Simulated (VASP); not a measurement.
Crystal: LuNiC2.

```
Lu Ni C
1.0
     3.44770    0.00000    0.00000
     0.00000    2.22836    2.95700
     0.00000   -2.22836    2.95700
Lu Ni C
1 1 2
Direct
  0.00000 0.99823 0.99823
  0.50000 0.38891 0.38891
  0.50000 0.54479 0.85307
  0.50000 0.85307 0.54479
```

The cell is a database's computed one.

```yaml
Program: VASP 6.6.1
Task: relaxation of cell and atoms
Functional: RPBE
Potentials_or_basis: VASP PAW PBE potentials, release 64 (Lu, Ni, C)
Cutoff: 600 eV
k_mesh: 6 × 6 × 6
Occupations: fermi-dirac, width 0.05 eV
Spin: collinear spin, ferromagnetic start
Starting_moments: "[0.0, 1.0, 0.0, 0.0] μB"
```

At the start: pressure 9.3 GPa; volume 11.36 Å³/atom.

Q: Where does the relaxation end?

A: Over 22 steps the energy falls by 16.0 meV/atom and the volume is 11.95 Å³/atom (+5.2 %); space group Amm2 (No. 38, to 0.05 Å); moment 0.00 μB per cell.

Step by step:
| step | energy change (eV) | largest force (eV/Å) | pressure (GPa) | volume (Å³) |
| --- | --- | --- | --- | --- |
| 1 | 0.0000 | 0.1808 | 9.29 | 45.44 |
| 2 | 0.0447 | 1.6687 | -9.10 | 49.90 |
| 3 | -0.0529 | 0.7031 | 0.59 | 47.26 |
| 4 | -0.0358 | 1.3815 | -0.44 | 48.42 |
| 5 | -0.0625 | 0.1173 | 0.02 | 47.70 |
| 6 | -0.0636 | 0.0404 | 0.12 | 47.74 |
| 7 | -0.0636 | 0.0351 | 0.16 | 47.75 |
| 8 | -0.0636 | 0.0574 | 0.21 | 47.77 |
| 9 | -0.0637 | 0.0322 | 0.16 | 47.76 |
| 10 | -0.0638 | 0.0737 | -0.16 | 47.84 |
| 11 | -0.0638 | 0.0516 | -0.08 | 47.82 |
| 12 | -0.0638 | 0.0367 | -0.01 | 47.84 |
| 13 | -0.0639 | 0.0098 | -0.05 | 47.83 |
| 14 | -0.0639 | 0.0093 | -0.07 | 47.83 |
| 15 | -0.0638 | 0.0258 | -0.07 | 47.82 |
| 16 | -0.0639 | 0.0077 | -0.03 | 47.83 |
| 17 | -0.0639 | 0.0085 | -0.05 | 47.83 |
| 18 | -0.0639 | 0.0050 | 0.03 | 47.81 |
| 19 | -0.0639 | 0.0046 | 0.03 | 47.81 |
| 20 | -0.0639 | 0.0083 | 0.04 | 47.81 |
| 21 | -0.0639 | 0.0080 | 0.01 | 47.81 |
| 22 | -0.0639 | 0.0012 | 0.03 | 47.82 |

Final structure:
```yaml
crystal:
  lattice:
    - [3.51130, 0.00000, 0.00000]
    - [0.00000, 2.26262, 3.00928]
    - [0.00000, -2.26262, 3.00928]
  atoms:
    - { symbol: Lu, position: [0.00000, 0.99959, 0.99959] }
    - { symbol: Ni, position: [0.50000, 0.38770, 0.38770] }
    - { symbol: C, position: [0.50000, 0.54622, 0.85150] }
    - { symbol: C, position: [0.50000, 0.85150, 0.54622] }
```

Caveat: the PAW data sets were made with another functional, which shifts forces and pressure a little.

Run time: the RPBE cell relaxation behind this (4 atoms in its input) needed 23 min on one MPI rank of Intel Xeon Platinum 8488C (Sapphire Rapids). Launch command: `mpirun -np 1 vasp_std > vasp.out`. The host was shared, so the time is rough.
